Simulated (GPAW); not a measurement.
# SbAs (R3m) in GPAW: notebook

Runs on SbAs. Level: PBE. Tasks: single point.

Everything below comes from runs of GPAW 26.7.0. Logs are shortened: lines on timing, memory, paths and dates and some standing lists are left out, and cuts for length are marked. The log counts tension as positive stress, the text compression.

## (1) The crystal as given

It takes space group R3m (No. 160, trigonal). Conventional cell: a = 4.065 Å, b = 4.065 Å, c = 11.150 Å, α = 90.00°, β = 90.00°, γ = 120.00°. Around Sb (site symmetry 3m) lie 3 As at 2.73 Å. Around As (site symmetry 3m) lie 3 Sb at 2.73 Å.

The cell is a database's computed one.

## (2) Single point, PBE

Input file run.py:

```python
from ase.dft.bandgap import bandgap
from ase.io import read, write
from ase.units import GPa
from gpaw import GPAW, PW

atoms = read('POSCAR')

calc = GPAW(mode=PW(600),
            xc='PBE',
            kpts={'size': (8, 8, 8), 'gamma': True},
            occupations={'name': 'methfessel-paxton', 'order': 0, 'width': 0.020999999999999998},
            nbands=19,
            convergence={'density': 1e-05, 'energy': 1e-05},
            maxiter=150,
            txt='gpaw.txt')
atoms.calc = calc
energy = atoms.get_potential_energy()
forces = atoms.get_forces()
stress = atoms.get_stress()
calc.write('gs.gpw')
write('result.traj', atoms)
print(f'Energy: {energy:.6f} eV')
print('Forces (eV/A):')
print(forces.round(4))
print('Stress (GPa):', (stress / GPa).round(3))
print('Fermi level:', round(calc.get_fermi_level(), 4), 'eV')
print(f'Gap: {bandgap(calc)[0]:.4f} eV, direct: {bandgap(calc, direct=True)[0]:.4f} eV')
```

Input file POSCAR:

```
SbAs
1.0
    2.0327141219      1.1735880455      3.7165943000
   -2.0327141219      1.1735880455      3.7165943000
    0.0000000000     -2.3471760909      3.7165943000
Sb As
1 1
Direct
    0.7709015900      0.7709015900      0.7709015900
    0.2291004100      0.2291004100      0.2291004100
```

Potentials or basis: GPAW PAW data sets (gpaw-data 1.2.1), pw.

Launch:

```sh
> OMP_NUM_THREADS=1 python run.py
```

gpaw.txt:

```text
__  _  _
 | _ |_)|_||  |
 |__||  | ||/\| - 26.7.0

Input parameters:
  mode=PW(ecut=600.0),
  convergence={'density': 1e-05, 'energy': 1e-05},
  kpts=MonkhorstPack(size=(8, 8, 8), gamma=True),
  maxiter=150,
  nbands=19,
  occupations=Occupations(name='methfessel-paxton', order=0, width=0.020999999999999998),
  xc=XC(name='PBE')

Diagonalizing LCAO Hamiltonian
Converting LCAO to pw mode

       Sb

       As

Atoms  # Å, Bohr magnetons
|   | symbol |         x |        y |        z |    initial magnetic moments |
|---|--------|-----------|----------|----------|-----------------------------|
| 0 |     Sb | -0.000000 | 0.000000 | 8.595385 | ( 0.0000,  0.0000,  0.0000) |
| 1 |     As |  0.000000 | 0.000000 | 2.554420 | ( 0.0000,  0.0000,  0.0000) |

Unit cell  # Å
| periodic |         x |         y |        z |  lengths |    angles |
|----------|-----------|-----------|----------|----------|-----------|
|      yes |  2.032714 |  1.173588 | 3.716594 | 4.395715 | 55.088154 |
|      yes | -2.032714 |  1.173588 | 3.716594 | 4.395715 | 55.088154 |
|      yes |  0.000000 | -2.347176 | 3.716594 | 4.395715 | 55.088154 |

Number of symmetries: 6
Symmetry operations  # r_c * U_cc + t_c -> r_c
|   | kind |            matrix            |
|---|------|------------------------------|
| 0 |  E   |  1, 0, 0,  0, 1, 0,  0, 0, 1 |
| 1 |  σ   |  1, 0, 0,  0, 0, 1,  0, 1, 0 |
| 2 |  σ   |  0, 1, 0,  1, 0, 0,  0, 0, 1 |
| 3 |  C3  |  0, 1, 0,  0, 0, 1,  1, 0, 0 |
| 4 |  C3  |  0, 0, 1,  1, 0, 0,  0, 1, 0 |
| 5 |  σ   |  0, 0, 1,  0, 1, 0,  1, 0, 0 |

BZ-sampling:
  Number of BZ points: 512
  Number of IBZ points: 65

  Monkhorst-Pack size: [8, 8, 8]
  Monkhorst-Pack shift: [0.0625, 0.0625, 0.0625]

K-points  # in reciprocal-cell coordinates
|     |                                coordinates |     weight |
|-----|--------------------------------------------|------------|
|   0 | (  0.00000000,   0.00000000,   0.00000000) | 0.00195312 |
|   1 | (  0.12500000,   0.00000000,  -0.12500000) | 0.01171875 |
|   2 | (  0.12500000,   0.00000000,   0.00000000) | 0.01171875 |
|   3 | (  0.12500000,   0.12500000,  -0.12500000) | 0.01171875 |
|   4 | (  0.12500000,   0.12500000,   0.00000000) | 0.01171875 |
|   5 | (  0.12500000,   0.12500000,   0.12500000) | 0.00390625 |
|   6 | (  0.25000000,  -0.12500000,  -0.12500000) | 0.01171875 |
|   7 | (  0.25000000,   0.00000000,  -0.25000000) | 0.01171875 |
|   8 | (  0.25000000,   0.00000000,  -0.12500000) | 0.02343750 |
|   9 | (  0.25000000,   0.00000000,   0.00000000) | 0.01171875 |
| ... |                                            |            |
|  64 | (  0.50000000,   0.50000000,   0.50000000) | 0.00195312 |

Plane wave coefficients: 1809
Cutoff: 600.0 eV

Spin-components: 1 (collinear spins)
Bands:           19
Projectors:      11
Spin-degeneracy: 2
Datatype:        complex128

Parallelization:
  kpt:    1
  domain: 1
  band:   1

Density:
  Valence electrons: 20.0
  Components: 1
  Grid points: [25 25 25]
  Charge: 0.0  # |e|

Potential:
  Grid points: [25 25 25]

species:
  Sb:
    name:    Antimony
    Z:       51.0
    valence: 15
    core:    36
    charge:  0.0  # [|e|]
    compensation charges:
      type: gauss
      rc: 0.36  # [Å]
      lmax: 2
    cutoffs:
      filter: 2.23  # [Å]
      core: 2.23  # [Å]
    projectors
    | kind |    occ | energy [eV] | rcut [Å] |
    |------|--------|-------------|----------|
    |   5s |  2.000 |     -12.815 |    1.154 |
    |   5p |  3.000 |      -4.830 |    1.233 |
    |   4d | 10.000 |     -33.514 |    1.196 |
    |    s |        |      14.396 |    1.154 |
    |    p |        |      22.381 |    1.233 |
    |    d |        |      -6.303 |    1.196 |

    Using partial waves for Sb as LCAO basis

  As:
    name:    Arsenic
    Z:       33.0
    valence: 5
    core:    28
    charge:  0.0  # [|e|]
    compensation charges:
      type: gauss
      rc: 0.33  # [Å]
      lmax: 2
    cutoffs:
      filter: 1.87  # [Å]
      core: 2.96  # [Å]
    projectors
    | kind |    occ | energy [eV] | rcut [Å] |
    |------|--------|-------------|----------|
    |   4s |  2.000 |     -14.487 |    1.058 |
    |   4p |  3.000 |      -5.196 |    1.058 |
    |    s |        |      12.725 |    1.058 |
    |    p |        |      22.016 |    1.058 |
    |    d |        |       0.000 |    1.058 |

    Using partial waves for As as LCAO basis

Reference energy: -237784.531848  # eV

eigensolver:
  PPCG
  Converge bands: occupied
  niter=2

density mixing:
  MSR1-Mixer
  Pratt-step length: 0.05
  Maximum mixing coefficient: 0.75
  Old densities: 10
  SVD Regularization: 0.005
  Good broyden scale: 1.0
  Trust region scale: 1.0
  Backstep threshold: 4.0
  History deletion threshold: 6.0
  Fourier metric: weight=20.0, sigma=0.015

occupation numbers:
  Methfessel-Paxton:
    width: 0.0210  # eV
    order: 0

poisson solver:
  ecut: 4800.0  # eV

xc functional:
  name: PBE with 2 nearest neighbor stencil

convergence criteria:
- Maximum integral of absolute [dens]ity change: 1e-05 electrons / valence electron
- Maximum [total energy] change in last 3 cyles: 1e-05 eV / valence electron
- Maximum integral of absolute [eigenst]ate change: 4e-08 eV^2 / valence electron
maximum number of iterations: 150

SCF iterations
|iter     | |      energy | eigst |  dens |
|---------|-|-------------|-------|-------|
|iter:   1| |   -9.148710 | +0.17 |       |
|iter:   2| |   -9.140236 | -2.01 | -1.40 |
|iter:   3| |   -9.106219 | -2.53 | -1.44 |
|iter:   4| |   -9.105032 | -3.27 | -1.95 |
|iter:   5| |   -9.105107 | -4.58 | -2.76 |
|iter:   6| |   -9.105130c| -5.48 | -3.19 |
|iter:   7| |   -9.105131c| -6.53 | -3.96 |
|iter:   8| |   -9.105131c| -7.41c| -4.57 |
|iter:   9| |   -9.105131c| -8.36c| -5.44c|

Converged in 9 steps
Energy contributions relative to reference atoms: (reference = -237784.531848)

Energy contributions:
  Kinetic:           8.725838
  Coulomb:          -9.456204
  Zero:              0.159983
  External:          0.000000
  Xc:               -8.534679
  Entropy:          -0.000139
  Spinorbit:         0.000000
  ----------------------------
  Free energy:      -9.105201
  Extrapolated:     -9.105131

dipole moment: (-0.000000, 0.000000, 3.319004)  # |e|*Ang

Fermi level: 6.702
Eigenvalues  # (at kpt = [0.000, 0.000, 0.000])
| band index |      eig [eV] | occ [0-2] |
|------------|---------------|-----------|
|          0 |       -22.832 |     2.000 |
|        ... |               |           |
|          2 |       -22.802 |     2.000 |
|          3 |       -22.802 |     2.000 |
|          4 |       -22.794 |     2.000 |
|          5 |        -6.974 |     2.000 |
|          6 |         1.094 |     2.000 |
|          7 |         4.350 |     2.000 |
[... 9 lines left out ...]
|         17 |        14.546 |     0.000 |
|         18 |        14.546 |     0.000 |

No gap
No difference between direct/indirect transitions

Forces  # eV/Ang
|       x |        y |        z |
|---------|----------|----------|
| 0.00000 | -0.00000 | -0.16192 |  # Sb   0
| 0.00000 |  0.00000 |  0.16181 |  # As   1

Stress tensor  # eV/Ang^3
|         x |         y |         z |
|-----------|-----------|-----------|
| -0.007501 |  0.000000 |  0.000000 |
|  0.000000 | -0.007501 |  0.000000 |
|  0.000000 |  0.000000 | -0.003423 |

# Writing to gs.gpw (mode='')
```

stdout:

```text
Energy: -9.105131 eV
Forces (eV/A):
[[ 0.     -0.     -0.1619]
 [ 0.      0.      0.1618]]
Stress (GPa): [-1.202 -1.202 -0.548  0.     0.     0.   ]
Fermi level: 6.7019 eV
Gap: 0.0000 eV, direct: 0.0000 eV
```

Wall time 34 s (1 thread of Arm Neoverse V1, shared host); peak memory 0.2 GiB.

Results:

| Property | Result |
| --- | --- |
| Free energy | -9.1052 eV |
| Pressure | 1.0 GPa |
| Largest force | 0.162 eV/Å |
| Band gap on the k mesh | none (metal or under the smearing width) |

Forces on the atoms (eV/Å):
```
Sb   0.000  0.000 -0.162
As   0.000  0.000  0.162
```

## (3) Single point, PBE

run.py, as its differences from that of step 2:

```diff
@@ -5,3 +5,3 @@
 
-atoms = read('POSCAR')
+atoms = read('SbAs.xyz')
 
@@ -10,3 +10,3 @@
             kpts={'size': (8, 8, 8), 'gamma': True},
-            occupations={'name': 'methfessel-paxton', 'order': 0, 'width': 0.020999999999999998},
+            occupations={'name': 'methfessel-paxton', 'order': 0, 'width': 0.022},
             nbands=19,
```

Input file SbAs.xyz:

```xyz
2
Lattice="2.0327141219 1.1735880455 3.7165943000 -2.0327141219 1.1735880455 3.7165943000 0.0000000000 -2.3471760909 3.7165943000" Properties=species:S:1:pos:R:3 pbc="T T T"
Sb     0.0000000000      0.0000000001      8.5953853658
As     0.0000000000      0.0000000000      2.5544198338
```

Potentials or basis: GPAW PAW data sets (gpaw-data 1.2.1), pw.

Launch:

```sh
> OMP_NUM_THREADS=1 python run.py
```

Wall time 34 s (1 thread of Arm Neoverse V1, shared host); peak memory 0.2 GiB.

Results (log left out):

- Free energy: -9.1052 eV
- Pressure: 1.0 GPa
- Largest force: 0.162 eV/Å
- Band gap on the k mesh: none (metal or under the smearing width)

Forces on the atoms (eV/Å):
```
Sb   0.000  0.000 -0.162
As   0.000  0.000  0.162
```

Stress tensor (GPa, compression positive):
```
1.20 0.00 0.00
0.00 1.20 0.00
0.00 0.00 0.55
```

Levels at points of the mesh, in eV from the Fermi level:
```csv
k point,band 6,band 7,band 8,band 9,band 10,band 11,band 12,band 13,band 14,band 15
"(0.00, 0.00, 0.00)",-13.68,-5.61,-2.35,-1.92,-1.92,1.77,2.74,2.74,6.00,6.00
"(0.50, 0.00, 0.00)",-11.51,-9.93,-2.43,-2.43,-0.56,-0.29,0.37,1.01,7.78,8.44
"(0.50, 0.50, 0.00)",-11.40,-8.66,-5.53,-3.89,-3.77,1.51,4.90,5.84,6.53,9.67
"(0.50, 0.50, 0.50)",-12.47,-9.26,-1.60,-1.60,-0.72,0.59,0.59,1.42,7.12,9.46
```

The run has no spin-orbit coupling, so splittings on Sb are missing.

## (4) Single point, PBE

run.py, as its differences from that of step 3:

```diff
@@ -10,3 +10,3 @@
             kpts={'size': (8, 8, 8), 'gamma': True},
-            occupations={'name': 'methfessel-paxton', 'order': 0, 'width': 0.022},
+            occupations={'name': 'methfessel-paxton', 'order': 0, 'width': 0.023},
             nbands=19,
```

SbAs.xyz is that of step 3.

Launch:

```sh
> OMP_NUM_THREADS=1 python run.py
```

Wall time 34 s (1 thread of Arm Neoverse V1, shared host); peak memory 0.2 GiB.

It converged, with:

* Free energy: -9.1052 eV
* Pressure: 1.0 GPa
* Largest force: 0.162 eV/Å
* Band gap on the k mesh: none (metal or under the smearing width)

Forces on the atoms (eV/Å):
```
Sb   0.000  0.000 -0.162
As   0.000  0.000  0.162
```

Stress tensor (GPa, compression positive):
```
1.20 0.00 0.00
0.00 1.20 0.00
0.00 0.00 0.55
```

Levels at points of the mesh, in eV from the Fermi level:
| k point | band 7 | band 8 | band 9 | band 10 | band 11 | band 12 | band 13 | band 14 |
| --- | --- | --- | --- | --- | --- | --- | --- | --- |
| (0.00, 0.00, 0.00) | -5.61 | -2.35 | -1.92 | -1.92 | 1.77 | 2.74 | 2.74 | 6.00 |
| (0.50, 0.00, 0.00) | -9.93 | -2.43 | -2.43 | -0.56 | -0.29 | 0.37 | 1.01 | 7.78 |
| (0.50, 0.50, 0.00) | -8.66 | -5.53 | -3.89 | -3.77 | 1.51 | 4.90 | 5.84 | 6.53 |
| (0.50, 0.50, 0.50) | -9.26 | -1.60 | -1.60 | -0.72 | 0.59 | 0.59 | 1.42 | 7.12 |

## (5) Overview

| smearing | gap on the mesh (eV) | pressure (GPa) | largest force (eV/Å) |
| --- | --- | --- | --- |
| gaussian 0.021 eV | none | 1.0 | 0.16 |
| gaussian 0.022 eV | none | 1.0 | 0.16 |
| gaussian 0.023 eV | none | 1.0 | 0.16 |

Alike in all rows: task single point; level PBE; potentials or basis GPAW PAW data sets (gpaw-data 1.2.1), pw; no spin polarisation; cell as given; k mesh 8 × 8 × 8; cutoff (eV) 600.

Every run on the cell as given and a fine mesh finds a metal.

Absolute energies hang on the potentials; compare differences alone.
